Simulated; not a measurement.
**Calculated O-17 NMR of the central transition for AlH3O3**

Cell: a Materials Project structure (computed, not necessarily an observed phase), atoms as given.

```cif
data_AlH3O3
_symmetry_space_group_name_H-M 'P-1'
_symmetry_Int_Tables_number 2
_cell_length_a 5.0658
_cell_length_b 5.0703
_cell_length_c 5.2573
_cell_angle_alpha 106.885
_cell_angle_beta 96.294
_cell_angle_gamma 118.067
loop_
_atom_site_label
_atom_site_type_symbol
_atom_site_symmetry_multiplicity
_atom_site_Wyckoff_symbol
_atom_site_fract_x
_atom_site_fract_y
_atom_site_fract_z
Al Al 2 i 0.1689 0.3294 0.0037
H3 H 2 i 0.0638 0.6335 0.4105
H5 H 2 i 0.5426 0.9121 0.2094
H6 H 2 i 0.2849 0.1710 0.4090
O9 O 2 i 0.0530 0.5185 0.7808
O10 O 2 i 0.1997 0.0881 0.2056
O11 O 2 i 0.5659 0.7331 0.2175
```

One atom of each set is listed.

Computed with an electronic-structure code: DFT, r2SCAN, plane waves and PAW, scalar-relativistic, 500 eV cutoff, Γ-centred 5×5×4 k-points, Fermi–Dirac smearing 0.02 eV.

O-17 has I = 5/2 and Q = -25.58 mb (Pyykkö 2018); at 28.2 T its Larmor frequency is ν₀ = 162.8 MHz. Only the quadrupole interaction is simulated: positions count from each site's isotropic chemical shift, and J coupling is left out, as are shift anisotropy and dipolar coupling, which fast spinning averages.

**Question.** Simulate the second-order pattern (fast magic-angle spinning, Gaussian broadening 0.2 kHz) of site O10 (1 H at 0.99 Å, 2 Al at 1.88–1.91 Å).

**Answer.** The calculation gives C_Q = -6.96 MHz and η = 0.57, so ν_Q = 1.04 MHz and the centre of gravity lies at -12.2 ppm (-1.98 kHz).

offset (kHz), height and a bar:
```
   -4.948          0 
   -4.783          2 #
   -4.618          7 ##
   -4.453          9 ###
   -4.288          9 ###
   -4.123          9 ###
   -3.958         12 ####
   -3.793         22 #######
   -3.628         27 ########
   -3.463         29 #########
   -3.298         31 #########
   -3.133         34 ##########
   -2.968         38 ###########
   -2.803         45 ##############
   -2.639         75 #######################
   -2.474        100 ##############################
   -2.309         80 ########################
   -2.144         73 ######################
   -1.979         72 ######################
   -1.814         77 #######################
   -1.649         91 ###########################
   -1.484         86 ##########################
   -1.319         68 ####################
   -1.154         59 ##################
   -0.989         53 ################
   -0.824         48 ##############
   -0.659         45 #############
   -0.494         42 #############
   -0.329         39 ############
   -0.164         26 ########
    0.001          4 #
    0.165          0
```

At O10 V_zz points along its shortest bond, to H (within 4°).

At this cell the r2SCAN pressure is -5 GPa, so with r2SCAN the cell would shrink if it were relaxed. The entry's cell may itself be off. The largest force is 0.5 eV/Å, so the atoms aren't at the calculated equilibrium and relaxing them would move these values.

Cost: the run behind this (14 atoms in its input) took 26 s on one thread of Intel Xeon Platinum 8488C (Sapphire Rapids). Command: `dft run input.yaml --threads 1 --pin off --max-ram 2560MiB --backend cpu --events-out ev --progress --plain --runs-dir out`. The host was shared with other jobs. The program was a development build.
